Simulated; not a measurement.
# InP: what the functional changes, part 2 of 2

Aim: hold the geometry of InP and change the functional (LDA, PBEsol, r²SCAN), with LAPW and PAW, to see how pressure and electronic structure move. Some runs scale the volume too.

Several functionals; a database cell (COD).

### Step 9. r²SCAN, PAW

The COD entry's cell or inner coordinates are ideal or old and differ from later refinements, so a difference from it is no clean test against experiment.

input.yaml reads:

```yaml
crystal:
  lattice:
    - [0.0, 2.9305, 2.9305]
    - [2.9305, 0.0, 2.9305]
    - [2.9305, 2.9305, 0.0]
  atoms:
    - { symbol: In, position: [0.0, 0.0, 0.0] }
    - { symbol: P, position: [0.75, 0.75, 0.75] }
kpoints:
  mp_grid: { grid: [12, 12, 12] }
  band_path:
    path:
      - [0.0, 0.0, 0.0]
      - [-0.5, -0.5, 0.0]
      - [-0.375, -0.375, 0.25]
      - [-0.375, 0.0, 0.375]
      - [0.0, 0.0, 0.0]
      - [0.0, 0.0, 0.5]
      - [-0.5, -0.25, 0.25]
      - [-0.5, -0.5, 0.0]
    npoints: 5
scf:
  occupations: { method: fermi_dirac, width: 0.05 }
hamiltonian:
  xc: r2scan
  pseudopotentials: { kind: paw }
output:
  forces: true
  stress: true
  eigenvalues: true
  efg: { contact_densities: true }
```

Log:

```text
In: output.efg is read without spin–orbit coupling, which moves field gradients at and beside such atoms by some per cent and up to a factor of two; PAW files take it under magnetization.noncollinear and magnetization.spin_orbit
Engine: dft
Pseudopotentials: kind: paw
Pseudopotential: In, paw, valence charge 13, recommended cutoff 500 eV (meta_gga)
Pseudopotential: P, paw, valence charge 5, recommended cutoff 500 eV (meta_gga)
Functional definition: r2SCAN
  parameter k0 = 0.174
  parameter k1 = 0.065
  parameter a1 = 4.9479
  exchange = r2scan_x(k0 = k0, k1 = k1, a1 = a1)
  correlation = r2scan_c
Crystal: 2 atoms, lattice volume = 50.333 Å³
Basis set: ecut = 500 eV, 1243 PW (Γ), exchange–correlation on 128×128×128 points (64 copies of the dense FFT grid, shifted against one another)
Bands: 13, of which v1, the nominal top of the filled ones, is band 9 counted from 1 (8 counted from 0)
Symmetry: 24 space group operations
Space group: F-43m (ITA 216), of the structure as read, at distance tolerance 3.7e-5 Å
k-points: 72 of 1728 (time reversal used)
Non-local potential: In, projectors of the file, l = 0: 2, l = 1: 2, l = 2: 2, l = 3: 2
Non-local potential: P, projectors of the file, l = 0: 2, l = 1: 2, l = 2: 2
PAW form: soft (Blöchl's): semilocal exchange-correlation on the pseudo side does not see the compensation charge
PAW frozen core: In, regenerated for the run's functional (the file was generated under x = pbe(κ = 0.804, μ = 0.2195149727645171), c = pbe(β = 0.06672455060314922))
PAW frozen core: P, regenerated for the run's functional (the file was generated under x = pbe(κ = 0.804, μ = 0.2195149727645171), c = pbe(β = 0.06672455060314922))
PAW one-centre angular grid: In, 590 points (default); XC on 289 of its mesh's 2783 points in the sphere
PAW one-centre angular grid: P, 302 points (default); XC on 160 Gauss nodes
Initial density: superposition of atomic densities (neutral atoms: chi_scale 0, normalization atom), corrected by the library's trained network
Initial wavefunctions: pseudopotential atomic-orbital guess
Functional: x = r2scan, c = r2scan; τ floored in thin density (d = 2e-4 eV/Å³)
SCF iter   1: F=—  HF=-6371.725729 eV  |F-HF|=—  |Δ(HF+E_count)|=         —  Δρ=6.90e-3  dr2=1.85e-2  dr2_τ=1.12e-2  ethr=1.77e-3  ⟨swp⟩=6.1  Hψ=6384  notcnv=0
preconditioner: auto → none  [insulator: Δε(μ)=1.105 eV  Ē_g=15.565 eV  σ=0.050 eV  W_gap=1.00  n_scr=14 (ndim 8)  ℏωp=22.2 eV  f_vac=0.019  D(μ)=0.00/eV (n_scr^D=0)  ε∞_Penn≈3.0]
SCF iter   2: F=—  HF=-6371.733334 eV  |F-HF|=—  |Δ(HF+E_count)|=   7.60e-3  Δρ=1.82e-3  dr2=1.96e-3  dr2_τ=1.16e-4  ethr=1.03e-4  ⟨swp⟩=2.3  Hψ=2484  notcnv=0
SCF iter   3: F=—  HF=-6371.733305 eV  |F-HF|=—  |Δ(HF+E_count)|=   2.86e-5  Δρ=1.09e-3  dr2=3.57e-4  dr2_τ=1.05e-5  ethr=1.09e-5  ⟨swp⟩=3.0  Hψ=1613  notcnv=0
SCF iter   4: F=—  HF=-6371.733401 eV  |F-HF|=—  |Δ(HF+E_count)|=   9.63e-5  Δρ=3.54e-4  dr2=3.81e-5  dr2_τ=7.15e-7  ethr=1.98e-6  ⟨swp⟩=1.7  Hψ=1067  notcnv=0
SCF iter   5: F=—  HF=-6371.733409 eV  |F-HF|=—  |Δ(HF+E_count)|=   7.92e-6  Δρ=4.89e-5  dr2=7.08e-7  dr2_τ=2.33e-8  ethr=2.12e-7  ⟨swp⟩=2.4  Hψ=1569  notcnv=0
SCF iter   6: F=-6371.733409 eV  HF=-6371.733409 eV  |F-HF|=1.17e-8  |Δ(HF+E_count)|=   2.64e-7  Δρ=8.69e-6  dr2=2.35e-8  dr2_τ=1.00e-9  ethr=5.56e-10  ⟨swp⟩=7.9  Hψ=5212  notcnv=0
SCF 1 converged in 6 iterations: F = -6371.733409 eV  dr2 = 2.35e-8
NSCF: frozen V_eff on 36 k-points
SCF converged after 6 iterations
Free energy (F): -6371.733409 eV
Harris-Foulkes:  -6371.733409 eV  (|F-HF|=1.17e-8)
Internal energy: -6371.733409 eV  (E = F + TS)
E sigma→0 (E₀):  -6371.733409 eV
Entropy (-TS):   -0.000000 eV (-0.000 meV/atom)
Fermi energy:    7.449347 eV
--- Per-component energies (eV) ---
  E_band       = -61.678436
  E_kinetic    = 313.431899
  E_local      = -1399.725247  (includes V_loc(G=0)·N_el)
  E_nonlocal   = 401.601967
  E_hartree    = 553.303552
  E_xc         = -259.121378
  E_vxc        = -171.404396  (∫ρ·V_xc dr)
  E_paw        = -4761.390629  (= ΣΔE_a)
  E_vpaw       = -322.413550  (= ΣTr[D̂ρ^β])
  E_aug_tail   = 0.000008  (compensation charges beyond the density's cutoff)
  E_vtau       = 10.226345  (kinetic-family band-sum trace: ∫τ·v_τ [+ j·A + Jᵃ·Aᵃ] dr)
  E_ewald      = -1220.708286
  E_core_change = 0.874704  (= ΣΔE_core)
  E_smearing   = -0.000000  (= −TS)
  E_closure    = 0.000000  (closes the sum)
  Σ components = -6371.733409   (vs F -6371.733409, Δ=0.00e0)
--- Forces (eV/Å), atoms counted from 1 ---
  atom   1  In    -0.00000000     0.00000000     0.00000000
  atom   2  P      0.00000000    -0.00000000    -0.00000000
  max |Σ_I F_I| component: 5.55e-17 eV/Å
--- Stress (GPa, compression-positive) ---
        1.689312       0.000000      -0.000000
       -0.000000       1.689312       0.000000
       -0.000000       0.000000       1.689312
  P = ⅓ Tr σ = 1.6893 GPa (16.893 kbar)
--- PAW observables at the nuclei: V_zz in 10²¹ V/m², potentials from the cell's mean, atoms counted from 1 ---
  atom   1  In V_zz =    -0.000000   η = 0.0000   by run symmetry: forbidden
            electrostatic potential = -7936.998405 V   contact ρ = 1132265.057531 e/Å³
  atom   2  P  V_zz =    -0.000000   η = 0.0000   by run symmetry: forbidden
            electrostatic potential = -1494.882449 V   contact ρ = 15994.420722 e/Å³
--- Band table (eV; the first three rows and the last of 72) ---
  k-point 0: bands = ["-7.8877", "-7.8877", "-7.8877", "-7.7193", "-7.7193", "-5.1820", "6.8170", "6.8170", "6.8170", "7.9821", "11.2444", "11.2444", "11.2444"]
  k-point 1: bands = ["-7.8976", "-7.8840", "-7.8840", "-7.7193", "-7.7193", "-5.0976", "5.9667", "6.7264", "6.7264", "8.5714", "11.2833", "11.3832", "11.3832"]
  k-point 2: bands = ["-7.9236", "-7.8743", "-7.8743", "-7.7187", "-7.7187", "-4.8522", "4.6494", "6.5033", "6.5033", "9.0085", "11.6878", "11.7001", "11.7001"]
  k-point 71: bands = ["-8.0565", "-7.8209", "-7.7838", "-7.7408", "-7.7030", "-2.6208", "1.1045", "3.7572", "3.8158", "11.3926", "11.6041", "12.8527", "13.3955"]
```

It took 17 s on 1 thread, shared host.

Result: pressure 1.69 GPa; gap 1.17 eV, direct at Γ.

### Step 10. r²SCAN, LAPW, volume × 0.96

input.yaml reads:

```yaml
crystal:
  lattice:
    - [0.0, 2.8908937935, 2.8908937935]
    - [2.8908937935, 0.0, 2.8908937935]
    - [2.8908937935, 2.8908937935, 0.0]
  atoms:
    - { symbol: In, position: [0.0, 0.0, 0.0] }
    - { symbol: P, position: [0.75, 0.75, 0.75] }
kpoints:
  mp_grid: { grid: [12, 12, 12] }
scf:
  occupations: { method: fermi_dirac, width: 0.05 }
hamiltonian:
  xc: r2scan
  pseudopotentials: { kind: all_electron, lapw: { basis_error: 0.001 } }
output:
  forces: true
  stress: true
  eigenvalues: true
```

Log, cut to the lines that bear on the results:

```text
LAPW: plane waves up to 8.159 Å⁻¹, error target 1.0e-3 eV per atom; small_component_spin mean_spin; P in spheres of 1.092 Å, 13 of its electrons in bands, Dirac shells []; In in spheres of 1.411 Å, 21 of its electrons in bands, Dirac shells []
[...]
[... 4 set-up lines as earlier in the session ...]
[...]
Crystal: 2 atoms, lattice volume = 48.320 Å³
Basis set: ecut = 253.61415502939224 eV, 459 PW (Γ), exchange–correlation at level 3
Bands: 21, of which v1, the nominal top of the filled ones, is band 17 counted from 1 (16 counted from 0)
[... 2 set-up lines as earlier in the session ...]
[...]
the basis was enlarged: its passes take 1.8 MiB over the memory plan, 1 of 1 planned eigensolver slots
[...]
SCF iter   7: F=-169381.668807 eV  HF=-169381.668807 eV  |F-HF|=2.44e-8  |Δ(HF+E_count)|=   2.85e-6  Δρ=6.73e-6  dr2=1.95e-8  dr2_τ=2.79e-8  ethr=8.54e-9  ⟨swp⟩=3.0  Hψ=4387  notcnv=0
[...]
SCF converged after 7 iterations
Free energy (F): -169381.668807 eV
[...]
E sigma→0 (E₀):  -169381.668807 eV
Fermi energy:    10.289151 eV
[...]
--- Forces (eV/Å), atoms counted from 1 ---
  atom   1  In     0.00000000    -0.00000000    -0.00000000
  atom   2  P     -0.00000000     0.00000000    -0.00000000
[...]
--- Stress (GPa, compression-positive) ---
        5.066646      -0.000000      -0.000000
       -0.000000       5.066646       0.000000
       -0.000000       0.000000       5.066646
  P = ⅓ Tr σ = 5.0666 GPa (50.666 kbar)
--- Band table (eV; the first three rows and the last of 72) ---
[... band rows left out ...]
[...]
```

It took 33 s on 1 thread, shared host.

In short: pressure 5.07 GPa; gap on the k mesh 1.40 eV.

### Step 11. r²SCAN, PAW, volume × 0.96

Changes to input.yaml since step 10:

```diff
@@ -14,3 +14,3 @@
   xc: r2scan
-  pseudopotentials: { kind: all_electron, lapw: { basis_error: 0.001 } }
+  pseudopotentials: { kind: paw }
 output:
@@ -19 +19,2 @@
   eigenvalues: true
+  efg: { contact_densities: true }
```

Log, cut to the lines that bear on the results:

```text
In: output.efg is read without spin–orbit coupling, which moves field gradients at and beside such atoms by some per cent and up to a factor of two; PAW files take it under magnetization.noncollinear and magnetization.spin_orbit
[...]
[... 4 set-up lines as earlier in the session ...]
[...]
Crystal: 2 atoms, lattice volume = 48.320 Å³
Basis set: ecut = 500 eV, 1243 PW (Γ), exchange–correlation on 120×120×120 points (64 copies of the dense FFT grid, shifted against one another)
Bands: 13, of which v1, the nominal top of the filled ones, is band 9 counted from 1 (8 counted from 0)
[... 2 set-up lines as earlier in the session ...]
[...]
Fermi energy:    8.099727 eV
[...]
--- Forces (eV/Å), atoms counted from 1 ---
  atom   1  In    -0.00000000     0.00000000    -0.00000000
  atom   2  P      0.00000000    -0.00000000     0.00000000
[...]
--- Stress (GPa, compression-positive) ---
        5.076460       0.000000      -0.000000
        0.000000       5.076460       0.000000
       -0.000000       0.000000       5.076460
  P = ⅓ Tr σ = 5.0765 GPa (50.765 kbar)
--- PAW observables at the nuclei: V_zz in 10²¹ V/m², potentials from the cell's mean, atoms counted from 1 ---
  atom   1  In V_zz =    -0.000000   η = 0.0000   by run symmetry: forbidden
            electrostatic potential = -7937.602063 V   contact ρ = 1132264.828705 e/Å³
  atom   2  P  V_zz =    +0.000000   η = 0.0000   by run symmetry: forbidden
            electrostatic potential = -1495.547119 V   contact ρ = 15993.908533 e/Å³
--- Band table (eV; the first three rows and the last of 72) ---
  k-point 0: bands = ["-7.4425", "-7.4425", "-7.4425", "-7.2506", "-7.2506", "-4.9457", "7.3514", "7.3514", "7.3514", "8.7526", "11.7736", "11.7736", "11.7736"]
[...]
```

Wall time 14 s (1 thread, shared host).

Result: pressure 5.08 GPa; gap on the k mesh 1.40 eV.

### Step 12. Functionals side by side

```
                        run  pressure (GPa)  gap on the k mesh (eV)  SCF cycles, all passes
                  LDA, LAPW           -1.19                    0.48                       7
                   LDA, PAW           -1.19                    0.48                       6
               PBEsol, LAPW            0.61                    0.62                       7
                PBEsol, PAW            0.61                    0.62                       6
PBEsol, LAPW, volume × 0.96            3.72                    0.83                       7
 PBEsol, PAW, volume × 0.96            3.73                    0.83                       6
               r²SCAN, LAPW            1.68                    1.16                       7
                r²SCAN, PAW            1.69                    1.17                       6
r²SCAN, LAPW, volume × 0.96            5.07                    1.40                       7
 r²SCAN, PAW, volume × 0.96            5.08                    1.40                       6
```

Highest filled and lowest empty level at the labelled points (eV from each run's valence-band top):

```
point  LDA top  LDA bottom  PBEsol top  PBEsol bottom  r²SCAN top  r²SCAN bottom
    Γ     0.00        0.48        0.00           0.62        0.00           1.16
    X    -2.36        1.60       -2.35           1.63       -2.41           2.01
    U    -1.97        2.21       -1.96           2.25       -2.01           2.64
    K    -1.97        2.21       -1.96           2.25       -2.01           2.64
    Γ     0.00        0.48        0.00           0.62        0.00           1.16
    L    -0.99        1.31       -0.98           1.40       -1.01           1.86
    W    -2.97        4.18       -2.96           4.20       -3.00           4.58
    X    -2.36        1.60       -2.35           1.63       -2.41           2.01
```

### Step 13. Outcome

This closing draws on all 2 parts.

| quantity | value |
| --- | --- |
| pressure, LDA (LAPW) | -1.19 GPa |
| pressure, PBEsol (LAPW) | 0.61 GPa |
| pressure, r²SCAN (LAPW) | 1.68 GPa |
| pressure, PBEsol, LAPW, volume × 0.96 | 3.72 GPa |
| pressure, r²SCAN, LAPW, volume × 0.96 | 5.07 GPa |
| gap, LDA | 0.48 eV |
| gap, PBEsol | 0.62 eV |
| gap, r²SCAN | 1.16 eV |

What this shows: LAPW pressures run LDA (-1.2 GPa) < PBEsol (0.6 GPa) < r²SCAN (1.7 GPa); a lower pressure means a smaller equilibrium volume. Gaps: LDA 0.48, PBEsol 0.62, r²SCAN 1.16 eV. These are Kohn-Sham gaps; semilocal ones mostly lie below the measured gap. For LDA: Measured gap of InP: 1.4236 eV (direct; 1.6 K; a printed reference work, data compilation). This calculation gives 0.48 eV (-66.2 %). Semilocal functionals fall short of gaps. The calculation has no temperature and no excitons, and leaves out spin-orbit coupling. The other levels miss it by -57 % (PBEsol), -18 % (r²SCAN). A straight line through the two PBEsol volumes puts zero pressure near 25.36 Å³/atom. A straight line through the two r²SCAN volumes puts zero pressure near 25.67 Å³/atom. Over the pairs set side by side here (LDA, PBEsol, PBEsol, r²SCAN, r²SCAN), PAW stays within 0.01 GPa of LAPW.
